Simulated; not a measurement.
**GeS2: convergence and cost**

One table from this session's results is given with a row withheld; the runs are named, their logs left out.

Program: an electronic-structure code. Level of theory: DFT PBE, scalar-relativistic, plane waves, PAW for the base; runs at other levels say so in their headings and inputs. These are calculated values, not measurements.

1 further run of the same task is left out (set aside as unsound or not needed).

## The system as given

Symmetry: P4_2/nmc, No. 137, tetragonal system. Conventional cell: a = 3.487 Å, b = 3.487 Å, c = 11.380 Å, α = 90.00°, β = 90.00°, γ = 90.00°. Ge (site symmetry -4m2) is surrounded by 4 S at 2.24 Å. S (site symmetry 2mm) is surrounded by 2 Ge at 2.24 Å.

Coordinates:

```cif
data_structure
_symmetry_space_group_name_H-M 'P4_2/nmc:1'
_symmetry_Int_Tables_number 137
_cell_length_a 3.4873
_cell_length_b 3.4873
_cell_length_c 11.3804
_cell_angle_alpha 90.000
_cell_angle_beta 90.000
_cell_angle_gamma 90.000
_cell_volume 138.40
loop_
_atom_site_label
_atom_site_type_symbol
_atom_site_symmetry_multiplicity
_atom_site_Wyckoff_symbol
_atom_site_fract_x
_atom_site_fract_y
_atom_site_fract_z
_atom_site_occupancy
Ge1 Ge 2 b 0.00000 0.00000 0.50000 1
S1 S 4 d 0.00000 0.50000 0.87654 1
```

Source of the structure: the Materials Project (structure only). It is taken as it stands there.

## The base run, which the others are set against

File input.yaml:

```yaml
crystal:
  lattice:
    - [3.48734955, 0.0, 0.0]
    - [0.0, 3.48734955, 0.0]
    - [0.0, 0.0, 11.38042621]
  atoms:
    - { symbol: Ge, position: [0.0, 0.0, 0.5] }
    - { symbol: Ge, position: [0.5, 0.5, 0.0] }
    - { symbol: S, position: [0.0, 0.5, 0.87654366] }
    - { symbol: S, position: [0.0, 0.5, 0.37654366] }
    - { symbol: S, position: [0.5, 0.0, 0.62345634] }
    - { symbol: S, position: [0.5, 0.0, 0.12345634] }
basis:
  ecutwfc: 420
kpoints:
  mp_grid: { grid: [8, 8, 4] }
hamiltonian:
  xc: pbe
scf:
  occupations: { method: gaussian, width: 0.02 }
output:
  forces: true
  stress: true
  eigenvalues: true
  populations: true
  write_density: true
  write_potential: true
  elf: true
  volumetric_format: npy
```

It was run beforehand and gave: -2033.3083 eV/atom at zero smearing, pressure 2.52 GPa, largest force 0.314 eV/Å, gap on the mesh 1.13 eV, in 6 SCF cycles and 13 s.

Set-up of the first run:

File input.yaml:

```yaml
crystal:
  lattice:
    - [3.48734955, 0.0, 0.0]
    - [0.0, 3.48734955, 0.0]
    - [0.0, 0.0, 11.38042621]
  atoms:
    - { symbol: Ge, position: [0.0, 0.0, 0.5] }
    - { symbol: Ge, position: [0.5, 0.5, 0.0] }
    - { symbol: S, position: [0.0, 0.5, 0.87654366] }
    - { symbol: S, position: [0.0, 0.5, 0.37654366] }
    - { symbol: S, position: [0.5, 0.0, 0.62345634] }
    - { symbol: S, position: [0.5, 0.0, 0.12345634] }
basis:
  ecutwfc: 420
kpoints:
  mp_grid: { grid: [8, 8, 4] }
hamiltonian:
  xc: lda
scf:
  occupations: { method: gaussian, width: 0.02 }
output:
  forces: true
  stress: true
  eigenvalues: true
relax:
  adjacent_minimum: "off"
  f_tol: 0.01
  max_steps: 60
  cell: { stress_tol: 0.05 }
```

Run with:

```bash
$ dft run input.yaml --threads 1 --pin off --max-ram 2560MiB --backend cpu --events-out ev --progress --plain --runs-dir out
```

Steps of the session up to this table: Relaxation, functional: LDA; Relaxing with functional PBEsol; Relaxation, functional: PBE; Relaxing with functional r2SCAN.

One of the session's tables, all rows but one given; the rest of the session is left out.

| functional | a (Å) | c (Å) | volume (Å³/atom) | gap on the mesh (eV) |
| --- | --- | --- | --- | --- |
| LDA | 3.449 | 10.467 | 20.75 | 0.96 |
| PBEsol | 3.471 | 11.071 | 22.23 | 1.01 |
| PBE | ? | ? | ? | ? |
| r2SCAN | 3.487 | 11.491 | 23.28 | 1.53 |

**Question.** Estimate the row for PBE.

The run gave: a (Å): 3.516; c (Å): 12.987; volume (Å³/atom): 26.76; gap on the mesh (eV): 1.08. In the column «a (Å)» it is the highest.

The times were taken beside other jobs on the same host; read them as orders of magnitude.

Caveats from the session: Layers here are held mostly by dispersion, which this level lacks, so their spacing and the stiffness across them are unreliable there.

Wall time of the runs with 6 atoms in the input, where recorded: PBE single point, 6.6 s; PBEsol cell relaxation, 80 s; LDA cell relaxation, 85 s; r2SCAN cell relaxation, 1.9 min; PBE cell relaxation, 2.6 min. They ran on one thread of Intel Xeon 6975P-C (Granite Rapids) or Intel Xeon Platinum 8259CL (Skylake/Cascade Lake). Each time covers all that its run computed. The machines were shared, so the times are rough. The program was a development build.
